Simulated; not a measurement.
Runs of the program on AlRh. Symmetry: Pm-3m, No. 221, cubic system. Conventional cell: a = 2.977 Å, b = 2.977 Å, c = 2.977 Å, α = 90.00°, β = 90.00°, γ = 90.00°. Around Rh (site symmetry m-3m) lie 8 Al at 2.58 Å. Around Al (site symmetry m-3m) lie 8 Rh at 2.58 Å. The cell comes from a database or a generator and needn't be the stable form of this composition.

| task | level | cutoff (eV) | pressure (GPa) | V0 of scaled cells (Å³/atom) | B0 (GPa) |
| --- | --- | --- | --- | --- | --- |
| equation of state | PBEsol | - | - | 13.12 | 212 |
| band structure | PBEsol | 246 | -1.2 | - | - |
| band structure | LDA | 246 | -6.2 | - | - |
| equation of state | r2SCAN | - | - | (a) | 214 |
| equation of state | LDA | - | - | 12.81 | (b) |

Alike in all rows: potentials or basis all-electron LAPW, scalar-relativistic; no spin polarisation; cell as given; k mesh 9 × 9 × 9; smearing fermi-dirac 0.05 eV; basis error allowed 0.001 eV/atom.

Estimate the missing entries.

(a) 13.21; (b) 225.

Runs at the PBE level aren't shown here.

Timing: 5 timed runs behind this (inputs of 2 atoms) took 7.7 to 76 s of wall time each (median 47 s), on one thread of Intel Xeon at 2.7 GHz. Among them: LDA band structure, 7.7 s; r2SCAN equation of state, 76 s. Each time covers all that its run computed. The hosts were shared, and the program was a development build.
